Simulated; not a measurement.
## CaPb₃: course of a relaxation

The calculation used DFT r2SCAN, scalar-relativistic, plane waves, PAW. Run with 500 eV cutoff, 10×10×10 k-mesh, Gaussian smearing of 0.10 eV, no spin polarisation.

What was changed: relaxed at 10 GPa.

Spin–orbit coupling is left out, which can shift energies with elements as heavy as these.

Other phases may be more stable at this pressure.

Command:

```bash
dft run input.yaml --threads 1 --pin off --max-ram 2560MiB --backend cpu --events-out ev --progress --plain --runs-dir out
```

Input:

```yaml
crystal:
  lattice:
    - [4.6460071877, 0.0, 0.0]
    - [0.0, 4.6460071877, 0.0]
    - [0.0, 0.0, 4.6460071877]
  atoms:
    - { symbol: Ca, position: [0.0, 0.0, 0.0] }
    - { symbol: Pb, position: [0.0, 0.5, 0.5] }
    - { symbol: Pb, position: [0.5, 0.0, 0.5] }
    - { symbol: Pb, position: [0.5, 0.5, 0.0] }
basis:
  ecutwfc: 500
kpoints:
  mp_grid: { grid: [10, 10, 10] }
hamiltonian:
  xc: r2scan
scf:
  occupations: { method: gaussian, width: 0.1 }
output:
  forces: true
  stress: true
  eigenvalues: true
relax:
  adjacent_minimum: "off"
  f_tol: 0.008
  max_steps: 50
  cell: { stress_tol: 0.08, p_target: 10.0 }
```

F is the free energy. Steps run on the plane waves of an earlier cell, but the last one, and at times one on the way, on a freshly chosen basis, so a repeated geometry can differ a little in energy. The relaxation lowers the enthalpy F + PV at the target pressure, so F itself can rise.

Steps:

```json
{"step": "1", "F − F(1) (eV)": "0.0000", "largest force component (eV/Å)": "0.000", "V (Å³/atom)": "25.071", "P (GPa)": "10.47"}
{"step": "2", "F − F(1) (eV)": "-0.0736", "largest force component (eV/Å)": "0.000", "V (Å³/atom)": "25.367", "P (GPa)": "9.50"}
{"step": "3", "F − F(1) (eV)": "-0.0363", "largest force component (eV/Å)": "0.000", "V (Å³/atom)": "25.214", "P (GPa)": "10.00"}
{"step": "4", "F − F(1) (eV)": "-0.0363", "largest force component (eV/Å)": "0.000", "V (Å³/atom)": "25.214", "P (GPa)": "10.00"}
```

Relaxed structure:

```cif
data_structure
_symmetry_space_group_name_H-M 'P 1'
_symmetry_Int_Tables_number 1
_cell_length_a 4.6548
_cell_length_b 4.6548
_cell_length_c 4.6548
_cell_angle_alpha 90.000
_cell_angle_beta 90.000
_cell_angle_gamma 90.000
_cell_volume 100.85
loop_
_atom_site_label
_atom_site_type_symbol
_atom_site_fract_x
_atom_site_fract_y
_atom_site_fract_z
_atom_site_occupancy
Ca1 Ca 0.00000 0.00000 0.00000 1
Pb1 Pb 0.00000 0.50000 0.50000 1
Pb2 Pb 0.50000 0.00000 0.50000 1
Pb3 Pb 0.50000 0.50000 0.00000 1
```

It takes space group Pm-3m (No. 221, cubic). The conventional cell has a = 4.655 Å, b = 4.655 Å, c = 4.655 Å, α = 90.00°, β = 90.00°, γ = 90.00°. Ca (site symmetry m-3m) is surrounded by 12 Pb at 3.29 Å. Pb (site symmetry 4/mmm) is surrounded by 4 Ca at 3.29 Å and 8 Pb at 3.29 Å.

The run converged. It took 88 s on 1 thread of Intel(R) Xeon(R) Platinum 8259CL CPU @ 2.50GHz (Skylake/Cascade Lake) (shared host), peak memory 0.73 GiB.